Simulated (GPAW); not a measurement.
# NiO2 (P1) in GPAW: single point with PBEsol

Aim: the single point of NiO2 with PBEsol.

All numbers are computed with GPAW 26.7.0; they aren't measurements. Logs are shortened: lines on timing, memory, paths and dates and some standing lists are left out, and cuts for length are marked. The log counts tension as positive stress, the text compression.

### Step 1. The cell of the first run

The typed cell holds 3 atoms: a = 2.799 Å, b = 2.799 Å, c = 4.618 Å, α = 90.00°, β = 90.00°, γ = 120.00°.

The cell comes from a database or a generator and needn't be the stable form of this composition.

### Step 2. Single point, PBEsol, collinear spin, ferromagnetic start (atoms moved at random, drawn with an rms of 0.05 Å)

The input, run.py:

```python
from ase import Atoms
from ase.dft.bandgap import bandgap
from ase.io import write
from ase.units import GPa
from ase.parallel import parprint
from gpaw import GPAW, PW, setup_paths

setup_paths.insert(0, '.')

atoms = Atoms(['Ni', 'O', 'O'],
              cell=[[2.798781865, 0.0, 0.0],
                    [-1.3993909325, 2.4238161948, 0.0],
                    [0.0, 0.0, 4.618273]],
              scaled_positions=[[0.020512, 0.02533, 0.492864],
                                [0.327091, 0.678121, 0.291943],
                                [0.68161, 0.332384, 0.711944]],
              pbc=True)
atoms.set_initial_magnetic_moments([1.0, 0.0, 0.0])

calc = GPAW(mode=PW(800),
            xc='PBEsol',
            kpts={'size': (11, 11, 6), 'gamma': True},
            occupations={'name': 'fermi-dirac', 'width': 0.05},
            nbands=26,
            convergence={'density': 1e-05, 'energy': 1e-05},
            maxiter=150,
            txt='gpaw.txt')
atoms.calc = calc
energy = atoms.get_potential_energy()
forces = atoms.get_forces()
stress = atoms.get_stress()
calc.write('gs.gpw')
write('result.traj', atoms)
parprint(f'Energy: {energy:.6f} eV')
parprint('Forces (eV/A):')
parprint(forces.round(4))
parprint('Stress (GPa):', (stress / GPa).round(3))
parprint('Moments:', calc.get_magnetic_moments().round(3))
parprint('Fermi level:', round(calc.get_fermi_level(), 4), 'eV')
parprint(f'Gap: {bandgap(calc)[0]:.4f} eV, direct: {bandgap(calc, direct=True)[0]:.4f} eV')
```

Potentials or basis: PAW data sets generated in the run's folder for this functional, pw.

Launch:

```console
> gpaw-setup -f PBEsol Ni O
> OMP_NUM_THREADS=1 mpirun -n 4 gpaw python run.py
```

gpaw.txt:

```text
__  _  _
 | _ |_)|_||  |
 |__||  | ||/\| - 26.7.0

Input parameters:
  mode=PW(ecut=800.0),
  convergence={'density': 1e-05, 'energy': 1e-05},
  kpts=MonkhorstPack(size=(11, 11, 6), gamma=True),
  maxiter=150,
  nbands=26,
  occupations=Occupations(name='fermi-dirac', width=0.05),
  xc=XC(name='PBEsol')

Diagonalizing LCAO Hamiltonian
Converting LCAO to pw mode

           O
       Ni
        O

Atoms  # Å, Bohr magnetons
|   | symbol |         x |        y |        z |    initial magnetic moments |
|---|--------|-----------|----------|----------|-----------------------------|
| 0 |     Ni |  0.021962 | 0.061395 | 2.276181 | ( 0.0000,  0.0000,  1.0000) |
| 1 |      O | -0.033500 | 1.643641 | 1.348272 | ( 0.0000,  0.0000,  0.0000) |
| 2 |      O |  1.442543 | 0.805638 | 3.287952 | ( 0.0000,  0.0000,  0.0000) |

Unit cell  # Å
| periodic |         x |        y |        z |  lengths |     angles |
|----------|-----------|----------|----------|----------|------------|
|      yes |  2.798782 | 0.000000 | 0.000000 | 2.798782 |  90.000000 |
|      yes | -1.399391 | 2.423816 | 0.000000 | 2.798782 |  90.000000 |
|      yes |  0.000000 | 0.000000 | 4.618273 | 4.618273 | 120.000000 |

Number of symmetries: 1
Symmetry operations  # r_c * U_cc + t_c -> r_c
|   | kind |            matrix            |
|---|------|------------------------------|
| 0 |  E   |  1, 0, 0,  0, 1, 0,  0, 0, 1 |

BZ-sampling:
  Number of BZ points: 726
  Number of IBZ points: 364

  Monkhorst-Pack size: [11, 11, 6]
  Monkhorst-Pack shift: [0.0, 0.0, 0.08333333333333333]

K-points  # in reciprocal-cell coordinates
|     |                                coordinates |     weight |
|-----|--------------------------------------------|------------|
|   0 | (  0.00000000,   0.00000000,   0.00000000) | 0.00137741 |
|   1 | (  0.00000000,   0.00000000,   0.16666667) | 0.00275482 |
|   2 | (  0.00000000,   0.00000000,   0.33333333) | 0.00275482 |
|   3 | (  0.00000000,   0.00000000,   0.50000000) | 0.00137741 |
|   4 | (  0.00000000,   0.09090909,  -0.33333333) | 0.00275482 |
|   5 | (  0.00000000,   0.09090909,  -0.16666667) | 0.00275482 |
|   6 | (  0.00000000,   0.09090909,   0.00000000) | 0.00275482 |
|   7 | (  0.00000000,   0.09090909,   0.16666667) | 0.00275482 |
|   8 | (  0.00000000,   0.09090909,   0.33333333) | 0.00275482 |
|   9 | (  0.00000000,   0.09090909,   0.50000000) | 0.00275482 |
| ... |                                            |            |
| 363 | (  0.45454545,   0.45454545,   0.50000000) | 0.00275482 |

Plane wave coefficients: 1635
Cutoff: 800.0 eV

Spin-components: 2 (collinear spins)
Bands:           26
Projectors:      16
Spin-degeneracy: 1
Datatype:        complex128

Parallelization:
  kpt:    4
  domain: 1
  band:   1

Density:
  Valence electrons: 28.0
  Components: 2
  Grid points: [20 20 32]
  Charge: 0.0  # |e|

Potential:
  Grid points: [20 20 32]

species:
  Ni:
    name:    Nickel
    Z:       28.0
    valence: 16
    core:    12
    charge:  0.0  # [|e|]
    compensation charges:
      type: gauss
      rc: 0.36  # [Å]
      lmax: 2
    cutoffs:
      filter: 2.14  # [Å]
      core: 1.98  # [Å]
    projectors
    | kind |    occ | energy [eV] | rcut [Å] |
    |------|--------|-------------|----------|
    |   4s |  2.000 |      -5.661 |    1.164 |
    |   3p |  6.000 |     -71.261 |    1.207 |
    |   4p |  0.000 |      -1.193 |    1.207 |
    |   3d |  8.000 |      -8.901 |    1.138 |
    |    s |        |      21.550 |    1.164 |
    |    d |        |      18.310 |    1.138 |

    Using partial waves for Ni as LCAO basis

  O:
    name:    Oxygen
    Z:       8.0
    valence: 6
    core:    2
    charge:  0.0  # [|e|]
    compensation charges:
      type: gauss
      rc: 0.21  # [Å]
      lmax: 2
    cutoffs:
      filter: 1.17  # [Å]
      core: 0.83  # [Å]
    projectors
    | kind |    occ | energy [eV] | rcut [Å] |
    |------|--------|-------------|----------|
    |   2s |  2.000 |     -23.808 |    0.688 |
    |   2p |  4.000 |      -8.972 |    0.598 |
    |    s |        |       3.404 |    0.688 |
    |    p |        |      18.239 |    0.598 |
    |    d |        |       0.000 |    0.619 |

    Using partial waves for O as LCAO basis

Reference energy: -45400.522703  # eV

eigensolver:
  PPCG
  Converge bands: occupied
  niter=2

density mixing:
  MSR1-Mixer
  Pratt-step length: 0.05
  Maximum mixing coefficient: 0.75
  Old densities: 10
  SVD Regularization: 0.005
  Good broyden scale: 1.0
  Trust region scale: 1.0
  Backstep threshold: 4.0
  History deletion threshold: 6.0
  Fourier metric: weight=20.0, sigma=0.015

occupation numbers:
  Fermi-Dirac:
    width: 0.0500  # eV

poisson solver:
  ecut: 6400.0  # eV

xc functional:
  name: PBEsol with 2 nearest neighbor stencil

convergence criteria:
- Maximum integral of absolute [dens]ity change: 1e-05 electrons / valence electron
- Maximum [total energy] change in last 3 cyles: 1e-05 eV / valence electron
- Maximum integral of absolute [eigenst]ate change: 4e-08 eV^2 / valence electron
maximum number of iterations: 150

SCF iterations
|iter     | |      energy | eigst |  dens |  magmom |
|---------|-|-------------|-------|-------|---------|
|iter:   1| |  -21.932903 | +0.25 |       |  +1.0002|
|iter:   2| |  -21.204752 | -2.02 | -0.91 |  +0.9503|
|iter:   3| |  -20.757745 | -2.41 | -1.02 |  +0.7169|
|iter:   4| |  -20.782762 | -2.77 | -1.28 |  +0.3957|
|iter:   5| |  -20.816862 | -2.88 | -1.50 |  +0.1389|
|iter:   6| |  -20.801633 | -2.96 | -1.73 |  +0.0659|
|iter:   7| |  -20.794104 | -3.82 | -1.89 |  -0.0237|
|iter:   8| |  -20.795070 | -5.05 | -2.42 |  -0.0142|
|iter:   9| |  -20.795475 | -5.30 | -2.74 |  -0.0014|
|iter:  10| |  -20.795486 | -6.46 | -3.38 |  +0.0002|
|iter:  11| |  -20.795488c| -7.25 | -3.83 |  +0.0003|
|iter:  12| |  -20.795488c| -8.19c| -4.44 |  +0.0000|
|iter:  13| |  -20.795488c| -8.06c| -4.88 |  -0.0000|
|iter:  14| |  -20.795488c| -8.32c| -5.19c|  -0.0000|

Converged in 14 steps
Energy contributions relative to reference atoms: (reference = -45400.522703)

Energy contributions:
  Kinetic:          14.749653
  Coulomb:         -15.851296
  Zero:              0.437614
  External:          0.000000
  Xc:              -20.131454
  Entropy:          -0.000008
  Spinorbit:         0.000000
  ----------------------------
  Free energy:     -20.795492
  Extrapolated:    -20.795488

dipole moment: (-2.791705, -4.727425, -0.016585)  # |e|*Ang

Total magnetic moment: (0.000000, 0.000000, -0.000006)

Local magnetic moments
|        x |        y |         z |
|----------|----------|-----------|
| 0.000000 | 0.000000 |  0.000001 |  # Ni   0
| 0.000000 | 0.000000 |  0.000007 |  # O    1
| 0.000000 | 0.000000 | -0.000006 |  # O    2

Fermi level: 3.567
Eigenvalues  # (at kpt = [0.000, 0.000, 0.000])
| band index |      eig [eV] | occ [0-1] |      eig [eV] | occ [0-1] |
|------------|---------------|-----------|---------------|-----------|
|          0 |       -61.419 |     1.000 |       -61.419 |     1.000 |
|        ... |               |           |               |           |
|          6 |        -2.372 |     1.000 |        -2.372 |     1.000 |
|          7 |        -2.240 |     1.000 |        -2.240 |     1.000 |
|          8 |         0.886 |     1.000 |         0.886 |     1.000 |
|          9 |         0.956 |     1.000 |         0.956 |     1.000 |
|         10 |         2.015 |     1.000 |         2.015 |     1.000 |
|         11 |         2.158 |     1.000 |         2.158 |     1.000 |
[... 8 lines left out ...]
|         20 |        22.810 |     0.000 |        22.810 |     0.000 |
|         21 |        26.695 |     0.000 |        26.695 |     0.000 |
|        ... |               |           |               |           |
|         25 |        31.185 |     0.000 |        31.188 |     0.000 |

Gap: 0.814 eV
Transition (v -> c):
  (s=1, k=75, n=13, [0.09, 0.09, 0.50]) -> (s=0, k=200, n=14, [0.27, 0.00, 0.33])
Direct/indirect transitions are different
Direct gap: 1.084 eV
Transition at: (s=1->0, k=200, n=13, [0.27, 0.00, 0.33])

Forces  # eV/Ang
|        x |        y |        z |
|----------|----------|----------|
| -0.44393 | -1.06348 |  1.28918 |  # Ni   0
|  0.72898 |  0.40395 | -0.21229 |  # O    1
| -0.28506 |  0.65948 | -1.07699 |  # O    2

Stress tensor  # eV/Ang^3
|        x |         y |         z |
|----------|-----------|-----------|
| 0.008298 |  0.011648 |  0.030455 |
| 0.011648 |  0.011218 | -0.009066 |
| 0.030455 | -0.009066 |  0.026119 |

# Writing to gs.gpw (mode='')
```

It took 2 min on 4 MPI ranks of Arm Neoverse V2, shared host; peak memory 0.34 GiB.

Results:

```
Free energy            : -20.7955 eV
Pressure               : -2.4 GPa
Largest force          : 1.729 eV/Å
Band gap on the k mesh : 0.81 eV, indirect (least direct gap 1.08 eV)
Net moment             : 0.00 μB per cell
```

Forces in eV/Å, atoms in the order of the input:
```
Ni  -0.444 -1.063  1.289
O    0.729  0.404 -0.212
O   -0.285  0.659 -1.077
```

Caveat: the stock nickel data set gives pressures a few GPa off other programs; the run has no moments, though such compounds are often magnetic; a magnetic state may lie lower; an odd mesh through Γ misses points on the zone boundary, where band edges often lie.
